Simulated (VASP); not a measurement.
# Relaxation of the cell: which k mesh is enough?

VASP 6.6.1, relaxation of the cell with PBE. Wanted: cell volume within 1 %; lattice lengths within 0.4 %; shortest distances from each atom, periodic images included within 0.02 Å.

Each entry is the loosest tested value from which on all tighter ones lie within half of the tolerance of the tightest run of that material's series.

| Material | Metallic here | Cell volume: mesh (spacing, 1/Å) | Lattice lengths: mesh (spacing, 1/Å) | Shortest distances from each atom, periodic images included: mesh (spacing, 1/Å) |
|---|---|---|---|---|
| Sr (Fm-3m) | yes | 7 × 7 × 7 (0.25) | 7 × 7 × 7 (0.25) | 7 × 7 × 7 (0.25) |
| Ag (Fm-3m) | yes | 10 × 10 × 10 (0.26) | 10 × 10 × 10 (0.26) | ≤ 5 × 5 × 5 (≥ 0.52) |
| Mo (Im-3m) | yes | 7 × 7 × 7 (0.39) | 7 × 7 × 7 (0.39) | ≤ 5 × 5 × 5 (≥ 0.54) |
| Si (Fd-3m) | no | 5 × 5 × 5 (0.40) | 5 × 5 × 5 (0.40) | 4 × 4 × 4 (0.50) |
| AgI (F-43m) | no | 4 × 4 × 4 (0.42) | 4 × 4 × 4 (0.42) | 4 × 4 × 4 (0.42) |
| PbSe (Fm-3m) | no | 4 × 4 × 4 (0.43) | 4 × 4 × 4 (0.43) | 4 × 4 × 4 (0.43) |
| Mg₃Sb₂ (P-3m1) | no | 4 × 4 × 2 (0.44) | 5 × 5 × 3 (0.32) | 4 × 4 × 2 (0.44) |
| SiO₂ (P6_322) | no | 3 × 3 × 2 (0.47) | ≤ 2 × 2 × 1 (≥ 0.72) | ≤ 2 × 2 × 1 (≥ 0.72) |

A ≤ means that even the loosest run tried was enough; a > means that the value before the tightest run was still off, so the need isn't settled.

The spacing is the largest over the three reciprocal axes, with the factor 2π.

Cells with a gap here need spacings of 0.40 to 0.47 1/Å, metallic cells 0.25 to 0.39 1/Å (cell volume); the medians are 0.43 and 0.26 1/Å.

Wall-clock times: PBE relaxation (6 runs), 4.7 to 44 min each on 1 to 8 MPI ranks; PBE relaxation with spin-orbit coupling (2 runs), 26 to 41 min each on 1 to 2 MPI ranks. They ran on various Intel Xeon processors. Launch command of the longest: `mpirun -np 8 vasp_std > vasp.out`. Each time covers all that its run computed. The hosts were shared, so the times are rough.
